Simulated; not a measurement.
# CuPt: optics and the fine band structure

What do the bands imply for light and for carriers? Levels are solved on a fine mesh after the ground state. Runs: cell and atoms relaxed (PAW); reference run (PAW and LAPW).

Program: an electronic-structure code. Level of theory: DFT PBEsol, frozen-core PAW and all-electron LAPW, scalar-relativistic unless said. These are calculated values, not measurements.

### 1 Starting point

The structure is trigonal, space group R-3m (No. 166). The conventional cell has a = 2.725 Å, b = 2.725 Å, c = 12.733 Å, α = 90.00°, β = 90.00°, γ = 120.00°. Cu (site symmetry -3m) is surrounded by 6 Pt at 2.64 Å and 6 Cu at 2.72 Å. Pt (site symmetry -3m) is surrounded by 6 Cu at 2.64 Å and 6 Pt at 2.72 Å.

Structure file:

```cif
data_structure
_symmetry_space_group_name_H-M 'P 1'
_symmetry_Int_Tables_number 1
_cell_length_a 4.5266
_cell_length_b 4.5266
_cell_length_c 4.5266
_cell_angle_alpha 35.030
_cell_angle_beta 35.030
_cell_angle_gamma 35.030
_cell_volume 27.29
loop_
_atom_site_label
_atom_site_type_symbol
_atom_site_fract_x
_atom_site_fract_y
_atom_site_fract_z
_atom_site_occupancy
Cu1 Cu 0.00000 0.00000 0.00000 1
Pt1 Pt 0.50000 0.50000 0.50000 1
```

Cartesian axes are those of the input's lattice vectors. The structure goes back to a database entry.

### 2 Cell and atoms relaxed, PAW

File input.yaml:

```yaml
crystal:
  lattice:
    - [1.36229697058, 0.78652252268, 4.24445499]
    - [-1.36229697058, 0.78652252268, 4.24445499]
    - [0.0, -1.57304504536, 4.24445499]
  atoms:
    - { symbol: Cu, position: [0.0, 0.0, 0.0] }
    - { symbol: Pt, position: [0.5, 0.5, 0.5] }
kpoints:
  mp_grid: { grid: [16, 16, 16] }
scf:
  occupations: { method: fermi_dirac, width: 0.05 }
hamiltonian:
  xc: pbesol
  pseudopotentials: { kind: paw }
relax:
  f_tol: 0.002
  max_steps: 80
  cell: {}
output:
  forces: true
  stress: true
  write_density: true
  write_potential: true
  elf: true
  volumetric_format: npy
```

Started as:

```bash
> dft run input.yaml --threads 1 --pin off --max-ram 3072MiB --backend cpu --events-out ev --progress --plain --runs-dir out
```

Log, shortened:

```text
[...]
Pseudopotentials: kind: paw
Pseudopotential: Cu, paw, valence charge 19, recommended cutoff 420 eV (normal), Cu.paw
Pseudopotential: Pt, paw, valence charge 18, recommended cutoff 420 eV (normal), Pt.paw
Functional definition: PBEsol
[...]
Crystal: 2 atoms, lattice volume = 27.287 Å³
Basis set: ecut = 420 eV, 537 PW (Γ), FFT grids on a1−a2, a2, −a2+a3, exchange–correlation on 40×64×40 points (8 copies of the dense FFT grid, shifted against one another)
Bands: 23, of which v1, the nominal top of the filled ones, is band 19 counted from 1 (18 counted from 0)
Symmetry: 12 space group operations
Space group: R-3m (ITA 166), of the structure as read, at distance tolerance 3.0e-5 Å
k-points: 417 of 4096
[...]
SCF iter   1: F=—  HF=-18972.900138 eV  |F-HF|=—  |Δ(HF+E_count)|=         —  Δρ=1.39e-2  dr2=3.32e-2  ethr=1.77e-3  ⟨swp⟩=5.8  Hψ=37621  notcnv=0
[...]
relax step   1: F+E_penalty+E_count = -18972.89192386 eV  Δ(F+E_penalty+E_count) = +0.000e0 eV  max|allowed force component| = 5.259e-29 eV/Å  Δτ_max = 0.0000 Å  P = -3.910 GPa  Ω = 27.287 Å³  (7 SCF iters, dr2 threshold 1.00e-7 eV, accepted)
[...]
relax step   2: F+E_penalty+E_count = -18972.89699065 eV  Δ(F+E_penalty+E_count) = -5.067e-3 eV  max|allowed force component| = 1.683e-29 eV/Å  Δτ_max = 0.0000 Å  P = +2.059 GPa  Ω = 26.576 Å³  energy of the carried Pulay correction = +3.816e-4 eV  (7 SCF iters, dr2 threshold 2.00e-7 eV, accepted)
[...]
SCF iter   6: F=-18972.898455 eV  HF=-18972.898455 eV  |F-HF|=5.79e-8  |Δ(HF+E_count)|=   3.72e-8  Δρ=1.05e-5  dr2=5.26e-8  ethr=5.41e-10  ⟨swp⟩=7.9  Hψ=57448  notcnv=0
[...]
```

### 3 More of the same log: cell and atoms relaxed by PAW

The log, continued, shortened:

```text
relax step   3: F+E_penalty+E_count = -18972.89845505 eV  Δ(F+E_penalty+E_count) = -1.464e-3 eV  max|allowed force component| = 2.524e-29 eV/Å  Δτ_max = 0.0000 Å  P = -0.093 GPa  Ω = 26.818 Å³  energy of the carried Pulay correction = +2.505e-4 eV  (6 SCF iters, dr2 threshold 2.00e-7 eV, accepted)
[...]
relax step   4: F+E_penalty+E_count = -18972.89846374 eV  Δ(F+E_penalty+E_count) = -8.688e-6 eV  max|allowed force component| = 2.693e-28 eV/Å  Δτ_max = 0.0000 Å  P = -0.005 GPa  Ω = 26.808 Å³  energy of the carried Pulay correction = +2.560e-4 eV  (6 SCF iters, dr2 threshold 2.20e-8 eV, accepted)
[...]
  atom   2  Pt    -0.00000000     0.00000000    -0.00000000
[...]
--- Stress (GPa, compression-positive) ---
        0.010402       0.000000      -0.000000
        0.000000       0.010402       0.000000
       -0.000000       0.000000      -0.003490
  P = ⅓ Tr σ = 0.0058 GPa (0.058 kbar)
--- Band table (eV; the first three rows and the last of 417) ---
[... band rows left out ...]
[...]
--- Relaxed structure (4 steps of the walk, 4 accepted, 1 SCFs on fresh bases) ---
  F+E_penalty+E_count = -18972.89819396 eV   max|allowed force component| = 6.058e-28 eV/Å   (the final SCF, on the basis selected at the relaxed cell)
  cell:  # Å, volume = 26.8079 Å³
    - [1.3521884322496016, 0.7806863553544052, 4.232500928545719]
    - [-1.3521884322496016, 0.7806863553544052, 4.232500928545719]
    - [-3.2158598748667508e-18, -1.5613727107088105, 4.232500928545719]
  atoms:
    - { symbol: Cu, position: [-2.2417052132140073e-37, 1.4399021542125861e-37, 1.990372600712825e-37] }
    - { symbol: Pt, position: [0.49999999999999983, 0.49999999999999983, 0.49999999999999983] }
```

Wall time 83 s (1 thread of Arm Neoverse V1, shared host); peak memory 0.52 GiB.

Relaxation path:

```
step  energy from step 1 (eV/cell)  largest force component (eV/Å)  pressure (GPa)  volume (Å³)
   1                        0.0000                          0.0000           -3.91        27.29
   2                       -0.0051                          0.0000            2.06        26.58
   3                       -0.0065                          0.0000           -0.09        26.82
   4                       -0.0065                          0.0000            0.00        26.81
   5                       -0.0063                          0.0000            0.01        26.81
```

Step 1 is the start. Step 5 repeats the geometry before on a plane-wave basis chosen anew for that cell, so the energy can jump there without any move; the table keeps such jumps.

| input's cell | before | after | change |
| --- | --- | --- | --- |
| a (Å) | 4.527 | 4.511 | -0.3 % |
| b (Å) | 4.527 | 4.511 | -0.3 % |
| c (Å) | 4.527 | 4.511 | -0.3 % |
| α (°) | 35.03 | 34.88 | -0.15° |
| β (°) | 35.03 | 34.88 | -0.15° |
| γ (°) | 35.03 | 34.88 | -0.15° |
| volume (Å³/atom) | 13.64 | 13.40 | -1.8 % |

### 4 Reference run, fine mesh, PAW

File input.yaml:

```yaml
crystal:
  lattice:
    - [1.35218843225, 0.78068635535, 4.23250092855]
    - [-1.35218843225, 0.78068635535, 4.23250092855]
    - [0.0, -1.56137271071, 4.23250092855]
  atoms:
    - { symbol: Cu, position: [0.0, 0.0, 0.0] }
    - { symbol: Pt, position: [0.5, 0.5, 0.5] }
kpoints:
  mp_grid: { grid: [16, 16, 16] }
scf:
  occupations: { method: fermi_dirac, width: 0.05 }
hamiltonian:
  xc: pbesol
  pseudopotentials: { kind: paw }
output:
  forces: true
  stress: true
  eigenvalues: true
  eigenstates:
    nscf_kmesh: { grid: [24, 24, 24] }
    de_dk: true
    e_range: [-14, 14]
  optics:
    e_range: [0, 25]
    de: 0.2
    sigma: 0.15
    bands: { spectra_wanted_up_to: 25 }
    nscf_kmesh: { grid: [24, 24, 24] }
    drude_damping: 0.05
checkpoint:
  write: ck
  write_wavefunctions: false
```

Started as:

```bash
> dft run input.yaml --threads 1 --pin off --max-ram 3072MiB --backend cpu --events-out ev --progress --plain --runs-dir out
```

Log:

```text
basis.fft_grid_basis auto: the FFT boxes are laid along the combinations [[1, 0, -1], [0, 1, -1], [0, 0, 1]] of the cell's own vectors, 2.704, 2.704 and 4.511 Å long. The dense box has 20×20×32 points. Along the cell's own vectors, as sized, it would have 32×32×32, 2.56 times as many. Of the 12 symmetry operations that the crystal satisfies within crystal.symmetry.tolerance (time reversal apart; of a slab, those that keep its plane) the dense box along the cell's own vectors carries 12, and the one as laid loses 8 of those. basis.fft_grid_basis: typed keeps the cell's own vectors: state it where this run's energies or levels are differenced outside the engine with another run's, or held beside a run that keeps those vectors.
Engine: dft
[... 4 set-up lines as earlier in the session ...]
  exchange = pbesol_x
  correlation = pbesol_c
Crystal: 2 atoms, lattice volume = 26.808 Å³
Basis set: ecut = 420 eV, 537 PW (Γ), FFT grids on a1−a3, a2−a3, a3, exchange–correlation on 40×40×64 points (8 copies of the dense FFT grid, shifted against one another)
Bands: 23, of which v1, the nominal top of the filled ones, is band 19 counted from 1 (18 counted from 0)
[... 2 set-up lines as earlier in the session ...]
k-points: 417 of 4096
Non-local potential: Cu, projectors of the file, l = 0: 3, l = 1: 2, l = 2: 3, l = 3: 1
Non-local potential: Pt, projectors of the file, l = 0: 3, l = 1: 2, l = 2: 2, l = 3: 1
PAW form: soft (Blöchl's): semilocal exchange-correlation on the pseudo side does not see the compensation charge
PAW frozen core: Cu, regenerated for the run's functional, and the local potential with it (the file was generated under x = pbe(κ = 0.804, μ = 0.2195149727645171), c = pbe(β = 0.06672455060314922))
PAW frozen core: Pt, regenerated for the run's functional, and the local potential with it (the file was generated under x = pbe(κ = 0.804, μ = 0.2195149727645171), c = pbe(β = 0.06672455060314922))
PAW one-centre angular grid: Cu, 590 points (default); XC on 64 Gauss nodes
PAW one-centre angular grid: Pt, 590 points (default); XC on 64 Gauss nodes
Initial density: superposition of atomic densities (neutral atoms: chi_scale 0, normalization atom), corrected by the library's trained network
Initial wavefunctions: pseudopotential atomic-orbital guess
Functional: x = pbesol(κ = 0.804, μ = 0.12345679012345678), c = pbesol(β = 0.046)
SCF iter   1: F=—  HF=-18972.906225 eV  |F-HF|=—  |Δ(HF+E_count)|=         —  Δρ=1.38e-2  dr2=3.24e-2  ethr=1.77e-3  ⟨swp⟩=5.7  Hψ=37606  notcnv=0
preconditioner: auto → Kerker (q_TF=auto, 2.879 Å⁻¹)  [metal: Δε(μ)=0.008 eV  Ē_g=10.824 eV  σ=0.050 eV  W_gap=0.04  n_scr=14 (ndim 8)  ℏωp=32.9 eV  f_vac=0.000  D(μ)=1.25/eV (n_scr^D=14)]
SCF iter   2: F=—  HF=-18972.899669 eV  |F-HF|=—  |Δ(HF+E_count)|=   6.56e-3  Δρ=3.93e-3  dr2=6.28e-3  ethr=8.75e-5  ⟨swp⟩=2.1  Hψ=18172  notcnv=0  defer=95
SCF iter   3: F=—  HF=-18972.898700 eV  |F-HF|=—  |Δ(HF+E_count)|=   9.69e-4  Δρ=2.13e-3  dr2=1.90e-3  ethr=1.70e-5  ⟨swp⟩=1.0  Hψ=9511  notcnv=0  defer=95
SCF iter   4: F=—  HF=-18972.898244 eV  |F-HF|=—  |Δ(HF+E_count)|=   4.57e-4  Δρ=5.49e-4  dr2=1.70e-4  ethr=5.14e-6  ⟨swp⟩=2.1  Hψ=12934  notcnv=0  defer=95
SCF iter   5: F=—  HF=-18972.898202 eV  |F-HF|=—  |Δ(HF+E_count)|=   4.17e-5  Δρ=2.78e-4  dr2=3.48e-5  ethr=4.59e-7  ⟨swp⟩=2.1  Hψ=13620  notcnv=0  defer=95
SCF iter   6: F=—  HF=-18972.898194 eV  |F-HF|=—  |Δ(HF+E_count)|=   7.83e-6  Δρ=3.11e-5  dr2=4.11e-7  ethr=9.41e-8  ⟨swp⟩=1.5  Hψ=10953  notcnv=0  defer=95
SCF iter   7: F=—  HF=-18972.898194 eV  |F-HF|=—  |Δ(HF+E_count)|=   6.44e-8  Δρ=1.42e-5  dr2=4.15e-8  ethr=1.11e-9  ⟨swp⟩=2.0  Hψ=17251  notcnv=0  defer=95
SCF iter   8: F=—  HF=-18972.898194 eV  |F-HF|=—  |Δ(HF+E_count)|=  5.82e-10  Δρ=3.04e-6  dr2=2.62e-9  ethr=1.12e-10  ⟨swp⟩=2.1  Hψ=13189  notcnv=0  defer=95
SCF iter   9: F=—  HF=-18972.898194 eV  |F-HF|=—  |Δ(HF+E_count)|=  7.17e-10  Δρ=8.86e-7  dr2=1.91e-10  ethr=7.07e-12  ⟨swp⟩=2.5  Hψ=16028  notcnv=0  defer=95
SCF iter  10: F=—  HF=-18972.898194 eV  |F-HF|=—  |Δ(HF+E_count)|=  4.73e-11  Δρ=2.13e-7  dr2=1.24e-11  ethr=1.00e-12  ⟨swp⟩=2.3  Hψ=14666  notcnv=0  defer=95
SCF iter  11: F=-18972.898194 eV  HF=-18972.898194 eV  |F-HF|=7.28e-12  |Δ(HF+E_count)|=  7.28e-12  Δρ=5.53e-8  dr2=5.74e-13  ethr=1.00e-12  ⟨swp⟩=5.5  Hψ=37967  notcnv=0
the search or the solves at the SCF's close seem to have found levels that the self-consistency loop had missed (the run counts 1). By its estimate they hold under 1e-12 electrons; where the run keeps them, the occupations were computed again with them
SCF 1 converged in 11 iterations: F = -18972.898194 eV  dr2 = 5.74e-13
NSCF: frozen V_eff on 1313 k-points
Optics k sum: 0 of 1313 k-points
[...]
NSCF: frozen V_eff on 1313 k-points
output.optics: what the bands over the 43 summed would add to eps1, eps2 and the energy-loss function is held between a lower and an upper bound (5 Lanczos steps). eps1, eps2 and their loss function (loss_summed_bands) are given on every row as the summed bands alone make them. Along an axis, on a row where the two bounds hold the loss function to about 1 % of the greater of itself and 0.5 % of |1/eps|, its cell (loss_completed) is given, with the completed eps1 and eps2 that it is formed of (a cell that is left empty reads nan in the table and null in the record). The two bounds hold it so along every axis on all 125 rows up to 25.000 eV. The run works to bound the rows up to 25.000 eV and no higher ones: a peak of the loss function over that energy may be left empty with no warning. To have the run work for it, set output.optics.bands.spectra_wanted_up_to to a higher energy. perfect_screening_sum, loss_f_sum_n_eff and, beside carriers, perfect_screening_limit are those of loss_summed_bands: over the bounded function the two sums would run over rows that are not all bounded, and lack what the bands left out lay past the top of the energy grid. Bounded is said of the bands left out alone, which are those that the basis at basis.ecutwfc holds: it says nothing of that cutoff, of the k-point mesh, of what the sum inside its cells errs by (eps2_relative_error), of the factors of all_electron_strengths, nor of how far the SCF is converged. The bands left out are taken at the k-points, and what their mean over the points' cells stands off that by is in neither bound: the run's estimate of it, which the test of a row counts in, is 0.02 % of |eps| at the most among the values given; where the mean stood off by over 0.5 % the points' spread read 0.1 to 3 times that
SCF converged after 11 iterations
Free energy (F): -18972.898194 eV
Harris-Foulkes:  -18972.898194 eV  (|F-HF|=7.28e-12)
Internal energy: -18972.888507 eV  (E = F + TS)
E sigma→0 (E₀):  -18972.893351 eV
Entropy (-TS):   -0.009687 eV (-4.843 meV/atom)
Fermi energy:    20.200447 eV
--- Per-component energies (eV) ---
  E_band       = -469.283412
  E_kinetic    = 939.209554
  E_local      = -5602.232688  (includes V_loc(G=0)·N_el)
  E_nonlocal   = 597.216407
  E_hartree    = 2379.981358
  E_xc         = -349.708116
  E_vxc        = -418.248633  (∫ρ·V_xc dr)
  E_paw        = -10945.195225  (= ΣΔE_a)
  E_vpaw       = -745.191242  (= ΣTr[D̂ρ^β])
  E_aug_tail   = 0.000432  (compensation charges beyond the density's cutoff)
  E_ewald      = -5992.653413
  E_core_change = 0.493183  (= ΣΔE_core)
  E_smearing   = -0.009687  (= −TS)
  E_closure    = 0.000000  (closes the sum)
  Σ components = -18972.898194   (vs F -18972.898194, Δ=0.00e0)
--- Forces (eV/Å), atoms counted from 1 ---
  atom   1  Cu    -0.00000000     0.00000000     0.00000000
  atom   2  Pt     0.00000000     0.00000000     0.00000000
  max |Σ_I F_I| component: 1.27e-30 eV/Å
--- Stress (GPa, compression-positive) ---
        0.010402      -0.000000       0.000000
       -0.000000       0.010402       0.000000
        0.000000       0.000000      -0.003490
  P = ⅓ Tr σ = 0.0058 GPa (0.058 kbar)
--- Band table (eV; the first three rows and the last of 417) ---
  k-point 0: bands = ["-91.5912", "-78.1995", "-49.1609", "-49.0846", "-49.0846", "-32.2609", "-32.2209", "-32.2209", "10.3535", "13.8607", "16.4799", "16.4799", "17.4110", "17.4110", "17.5828", "18.4815", "18.4815", "19.9171", "19.9171", "20.0104", "26.1813", "35.5781", "38.7734"]
  k-point 1: bands = ["-91.5911", "-78.1983", "-49.1607", "-49.0862", "-49.0850", "-32.2586", "-32.2395", "-32.2254", "10.4991", "13.9637", "16.3998", "16.5817", "17.3412", "17.4388", "17.6078", "18.4337", "18.4967", "18.9962", "19.8748", "21.0541", "26.2153", "35.7851", "38.0104"]
  k-point 2: bands = ["-91.5906", "-78.1948", "-49.1601", "-49.0908", "-49.0862", "-32.2921", "-32.2519", "-32.2382", "10.9225", "14.2544", "16.1932", "16.8686", "17.1007", "17.5228", "17.6771", "18.1674", "18.3976", "18.5504", "19.7542", "22.1730", "26.3537", "35.5245", "36.8473"]
  k-point 416: bands = ["-91.5912", "-78.1996", "-49.1604", "-49.0846", "-49.0846", "-32.2639", "-32.2210", "-32.2210", "11.6837", "13.6815", "16.3303", "16.7365", "16.7365", "17.4180", "17.8023", "17.8023", "18.3175", "18.3175", "19.2012", "19.2012", "32.7108", "36.0323", "36.0625"]
--- Fermi surface from the table of eigenstates, both spin states counted (twice the sheets' area in a run without spin) ---
  How far the three rows differ hints at the mesh's error and does not bound it.
  reading                E - E_F (eV)   area (Å⁻²)  resistivity times mean free path along x, y, z (Ω·m²), under one mean free path over the surface
  by tetrahedra                0.0633       36.809  6.7934e-16  6.7934e-16  1.4969e-15
  by the states' slopes        0.0597       36.786  6.8967e-16  6.8967e-16  1.4087e-15
  on every second point        0.0688       34.152  7.3474e-16  7.3474e-16  1.5890e-15
```

Wall time 20 min (1 thread of Arm Neoverse V1, shared host); peak memory 2.2 GiB.

Dielectric function (mesh 24×24×24, lines of 0.15 eV; smoothed further over energy, so single values depart from the program's file; independent particles, no excitons); n, R and the loss function are for light polarised along x:

```
E (eV)  Re εxx  Im εxx  Re εzz  Im εzz     n      R   loss
   1.0  -53.50   34.66  -32.26   53.81  2.26  0.869  0.009
   2.0  -11.69   17.36  -11.20   19.96  2.15  0.672  0.040
   3.0   -5.99   10.72   -5.37   10.65  1.77  0.578  0.071
   4.0   -3.40    7.21   -2.71    6.63  1.51  0.496  0.114
   5.0   -1.12    4.84   -0.42    5.20  1.39  0.365  0.196
   6.0    1.36    5.06    1.06    4.97  1.82  0.264  0.184
   7.0    0.23    5.53    0.45    4.53  1.70  0.316  0.181
   8.0   -0.07    5.12    0.49    4.03  1.59  0.316  0.195
   9.0   -0.54    3.70    0.80    3.39  1.27  0.304  0.264
  10.0    0.09    3.12    0.92    3.60  1.27  0.238  0.320
  11.0    0.32    2.64    0.71    3.20  1.22  0.199  0.373
  12.0    0.73    2.70    0.79    3.48  1.33  0.176  0.345
  13.0    0.54    2.98    0.34    3.01  1.34  0.203  0.325
  14.0    0.06    2.76    0.23    2.75  1.19  0.226  0.362
  15.0    0.05    2.27    0.22    2.27  1.08  0.206  0.441
  16.0    0.18    1.66    0.35    2.00  0.96  0.163  0.594
  17.0    0.71    1.58    0.60    1.79  1.10  0.106  0.527
  18.0    0.91    1.69    0.68    1.84  1.19  0.102  0.459
  19.0    1.55    2.04    0.86    1.91  1.43  0.108  0.311
  20.0    0.43    2.22    0.31    2.24  1.16  0.169  0.434
  21.0    0.25    2.17    0.65    1.75  1.10  0.182  0.454
  22.0   -0.32    2.05    0.46    2.28  0.94  0.243  0.476
  23.0   -0.15    1.33   -0.10    1.77  0.77  0.204  0.741
  24.0    0.00    1.25    0.04    1.41  0.79  0.175  0.801
  25.0   -0.01    1.17    0.12    1.33  0.76  0.176  0.852
```

Sheets of the Fermi surface:

```
spin  band  filled share of the zone  states (1/eV/cell)  mean speed (10⁶ m/s)  area (1/Å²)
both    18                     0.970               0.151                  0.83         3.81
both    19                     0.453               0.370                  0.85         9.58
both    20                     0.077               0.242                  0.70         5.19
```

(Continued in part 2 of 2.)
